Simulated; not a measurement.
Electrostatic potentials at the P nuclei in RbB₂P₂HO₉

Cell: a computed structure from the Materials Project (it need not be an observed phase), its atoms then relaxed with PBE in this cell.

Space group P2_1/c (No. 14); a = 6.8636, b = 12.3075, c = 8.9474 Å, β = 97.61°.

```csv
site,Wyckoff,site symmetry,x,y,z
Rb,4e,1,0.7312,0.3836,0.1868
B5,4e,1,0.9354,0.6384,0.3598
B7,4e,1,0.6186,0.6354,0.4657
H,4e,1,0.7742,0.9749,0.4108
P17,4e,1,0.8742,0.7092,0.0582
P19,4e,1,0.7067,0.0369,0.1780
O25,4e,1,0.9881,0.2039,0.0042
O27,4e,1,0.9252,0.0464,0.1546
O28,4e,1,0.9407,0.7172,0.2314
O30,4e,1,0.8967,0.9042,0.4999
O33,4e,1,0.7465,0.5932,0.3681
O34,4e,1,0.6575,0.7502,0.0132
O35,4e,1,0.6820,0.0345,0.3486
O36,4e,1,0.6215,0.9281,0.1124
O38,4e,1,0.5920,0.1366,0.1059
```

One atom of each set is listed.

Computed with an electronic-structure code: DFT, PBE, plane waves and PAW, scalar-relativistic, 420 eV cutoff, Γ-centred 3×2×3 k-points, Fermi–Dirac smearing 0.02 eV.

The potential at a nucleus is that of all electrons and the other nuclei. A higher potential binds the core electrons more strongly, so differences between sites of one element are the initial-state part of core-level shifts.

Q: Rank the P sites by the potential at the nucleus, lowest first, and give each against the lowest.
A. P17: 4 O at 1.50–1.58 Å
B. P19: 4 O at 1.54–1.56 Å

A: A (0.00 V), B (0.59 V).

The run behind this (60 atoms in its input) took 3.3 min (wall time) on 4 threads of Arm Neoverse V2, with a peak memory of 4.1 GiB. The command was `dft run input.yaml --threads 4 --pin off --max-ram 8192MiB --backend cpu --events-out ev --progress --plain --runs-dir out`. The host was shared, so the time is rough. The program was a development build.
